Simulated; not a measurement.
A plane-wave DFT run (scalar-relativistic PAW potentials unless the input names others): input and command.

```yaml
crystal:
  lattice:
    - [2.9015180686, 0.0, 0.0]
    - [-1.4507590343, 2.5127883569, 0.0]
    - [0.0, 0.0, 7.7396010868]
  atoms:
    - { symbol: W, position: [0.3333333333, 0.6666666667, 0.75] }
    - { symbol: W, position: [0.6666666667, 0.3333333333, 0.25] }
    - { symbol: "N", position: [0.0, 0.0, 0.9098686533] }
    - { symbol: "N", position: [0.0, 0.0, 0.0901313467] }
    - { symbol: "N", position: [0.0, 0.0, 0.4098686533] }
    - { symbol: "N", position: [0.0, 0.0, 0.5901313467] }
basis:
  ecutwfc: "400 K"
kpoints:
  mp_grid: { grid: [12, 12, 4] }
hamiltonian:
  xc: pbesol
scf:
  occupations: { method: gaussian, width: 0.05 }
  max_iter: 100
output:
  forces: true
  eigenvalues: true
  stress: true
```

```bash
dft run input.yaml --threads 1 --pin off --max-ram 2560MiB --backend cpu --events-out ev --progress --plain --runs-dir out
```

Will this input run?

The program refuses it, because of a cutoff in the wrong unit (basis.ecutwfc: 420 → "400 K"). With the sound run's settings it is accepted.

Abridged log:
```
Error: inconsistent input (basis.ecutwfc, kpoints): the smallest per-k basis holds n_pw = 0 plane waves (k-point 1, counted from 0 among those solved) but the deck needs at least 25 band(s) per channel, and no run solves more bands than the smallest per-k basis has plane waves; raise basis.ecutwfc until the smallest per-k basis, which caps the automatic band count, holds at least 25 plane waves
```